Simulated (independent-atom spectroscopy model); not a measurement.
**Microprobe k-ratios of Zn₃In₂S₆**

Material: Zn₃In₂S₆, density 4.188 g/cm³ (from a cell in the Crystallography Open Database). Simulated microprobe data: single-scattering Monte Carlo (8000 tracks, Dirac elastic cross sections, Joy-Luo stopping), k-ratios against notional pure-element standards, absorption on the way out, no fluorescence or Coster-Kronig feeding. H to Be give no line.

Beam 25 keV at normal incidence, take-off angle 52.5°.

| line | mass share (%) | k-ratio | k / mass fraction | escaping fraction | mean depth (nm) |
| --- | --- | --- | --- | --- | --- |
| Zn Kα | 31.7 | 0.306 | 0.96 | 0.96 | 780 |
| In Lα | 37.1 | 0.301 | 0.81 | 0.72 | 940 |
| S Kα | 31.1 | 0.247 | 0.79 | 0.63 | 980 |

Run: 0.79 s of CPU time on 1 thread of Intel(R) Xeon(R) Processor @ 2.60GHz (shared host), peak memory 0.87 GiB. The time includes the standards where they had not yet been cached.
